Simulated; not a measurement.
Ta: the effect of functional

The system is Ta.

```
Ta
1.0
     2.93854    0.00000    0.00000
    -1.46927    2.54485    0.00000
     0.00000    0.00000    5.23426
Ta
2
Direct
  0.33333 0.66667 0.25000
  0.66667 0.33333 0.75000
```

This isn't the form of Ta at room conditions, which is bcc.

The cell isn't the ideal one: volume scaled by 1.04.

Alike in all runs:

* Program: an electronic-structure code
* Task: single point
* Potentials or basis: all-electron LAPW, scalar-relativistic
* Cutoff: 244 eV (chosen from the basis error)
* Basis error allowed: 0.001 eV/atom
* k mesh: 11 × 11 × 5
* Occupations: fermi-dirac, width 0.05 eV
* Spin: no spin polarisation

| functional | pressure (GPa) |
| --- | --- |
| LDA | -17.9 |
| PBEsol | ? |
| r2SCAN | -10.3 |

Q: What does the run with functional PBEsol give?

A: Pressure -13.6 GPa.

Timing: 3 timed runs behind this (inputs of 2 atoms) took 33 to 42 s of wall time each, on one thread of Arm Neoverse N1. The hosts were shared, and the program was a development build.
